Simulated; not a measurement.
# FeAs2: from the end of a run back to its start

System: FeAs2, the coordinates of a database entry, unrelaxed (space group Pnnm); the cell holds 6 atoms. Forces or pressure are large there, so the entry is far from the computed equilibrium and may be faulty or of a sample under other conditions, or the chosen U doesn't suit it. Source: COD entry 9012550; the sample's temperature and pressure aren't taken into account, and it need not be the stable phase.

```xyz
6
Lattice="5.3012 0.0000 0.0000 0.0000 5.9858 0.0000 0.0000 0.0000 2.8822" Properties=species:S:1:pos:R:3 pbc="T T T"
Fe    0.0000    0.0000    0.0000
Fe    2.6506    2.9929    1.4411
As    0.9346    2.1693    0.0000
As    4.3666    3.8165    0.0000
As    3.5852    0.8236    1.4411
As    1.7160    5.1622    1.4411
```

Site labels below count the atoms in this order, from 1.

Computed with DFT, PBE+U, PAW, plane waves, scalar-relativistic in a development build ahead of 0.2.0.

| Setting | Value |
| --- | --- |
| Hubbard term (Dudarev form) | U − J = 6.9 eV on Fe d, on Löwdin-orthonormalised all-electron atomic orbitals |
| Plane-wave cutoff | 420 eV |
| k-point mesh | 4×4×8 (Γ-centred) |
| Occupations | Fermi–Dirac smearing, 0.05 eV |

The total moment includes the space between the atomic spheres.

A static U favours moments and orbital order; the result depends on U and need not be the measured state.

The mesh is too coarse to rank close states of a metal with certainty: differences of some tens of meV/atom may change, at times in sign.

In a plain SCF nothing is tried after convergence. By default the program goes on after convergence only on a hint of a lower state. With a search on, the program may also reshape the start on open shells. Ends within 0.2 meV/atom and 0.1 μB count as one state.

One run gave this history:

```csv
iteration,Harris–Foulkes energy + 28375 (eV),largest residual (eV),M (μB),absolute moment (μB)
1,0.8957,9.37e-01,6.22,7.36
2,0.4583,9.32e-01,5.95,7.12
3,-0.2214,6.34e-01,5.79,6.82
4,-0.8153,7.03e-01,5.75,6.41
5,-1.0194,3.57e-02,5.83,6.38
6,-1.2126,1.99e-02,5.56,6.19
7,-1.3247,8.82e-03,5.39,6.21
11,-1.7350,5.42e-03,5.20,6.17
14,-1.7650,4.86e-03,5.20,6.13
17,-1.8903,8.17e-03,5.09,6.06
20,-2.1067,6.15e-03,5.07,6.07
24,-2.1834,6.00e-04,5.09,6.08
27,-2.1937,1.04e-03,5.09,6.11
30,-2.2135,3.31e-03,5.14,6.14
33,-2.2303,7.71e-04,5.15,6.16
37,-2.2306,5.37e-05,5.16,6.16
40,-2.2308,2.74e-06,5.16,6.16
43,-2.2308,5.04e-09,5.15,6.16
```

It ended ferromagnetic, site moments Fe1 2.67, Fe2 2.67, As3 -0.07, As4 -0.07, As5 -0.07, As6 -0.07 μB, total 5.15 μB per cell, no gap on the k-mesh.

**Question.** These set-ups ended in different states. Which one gave the run above?
A. opposed moments +-, plain SCF [Fe1 4.00, Fe2 -4.00 μB]
B. parallel moments scaled by 0.2, plain SCF [Fe1 0.80, Fe2 0.80 μB]
C. parallel moments, plain SCF [Fe1 4.00, Fe2 4.00 μB]
D. opposed moments +-, default search for lower states [Fe1 4.00, Fe2 -4.00 μB]

**Answer.** C. The others ended as follows, with energies against this run: “parallel moments scaled by 0.2, plain SCF” ferromagnetic with opposed moments on main-group atoms, +111 meV/atom; “opposed moments +-, plain SCF” antiferromagnetic, -3.9 meV/atom; “opposed moments +-, default search for lower states” antiferromagnetic, -4.0 meV/atom.

Run times: 4 timed runs behind this (inputs of 6 atoms) needed 44 s to 2.8 min of wall time each, on 2 threads of Arm Neoverse V2. Launch command: `dft run input.yaml --threads 2 --pin off --max-ram 5120MiB --backend cpu --events-out ev --progress --plain --runs-dir out`. The hosts were shared with other jobs, which can slow a run.
